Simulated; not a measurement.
The system is AlRh.

```xyz
2
Lattice="2.9773 0.0000 0.0000 0.0000 2.9773 0.0000 0.0000 0.0000 2.9773" Properties=species:S:1:pos:R:3 pbc="T T T"
Rh    1.4887    1.4887    1.4887
Al    0.0000    0.0000    0.0000
```

The cell comes from a database or a generator and needn't be the stable form of this composition.

Base run:

| Property | Result |
| --- | --- |
| Program | unnamed code |
| Functional | LDA |
| Potentials or basis | all-electron LAPW, scalar-relativistic |
| Cutoff | 246 eV |
| Density cutoff | 984 eV |
| Basis error allowed | 0.001 eV/atom |
| k mesh | 9 × 9 × 9 |
| Occupations | fermi-dirac, width 0.05 eV |
| Spin | no spin polarisation |

Its results: pressure -6.2 GPa.

The run is repeated on the same cell with these changes: functional from LDA to r2SCAN. What comes out?

Pressure 0.2 GPa.

Not every run made on this cell is shown here.

Wall times with 2 atoms in the input: LDA band structure, 8.2 s on one thread of Arm Neoverse V2; r2SCAN band structure, 20 s on one thread of Arm Neoverse N1. This isn't a like-for-like benchmark. The hosts were shared with other jobs. The program was a development build.
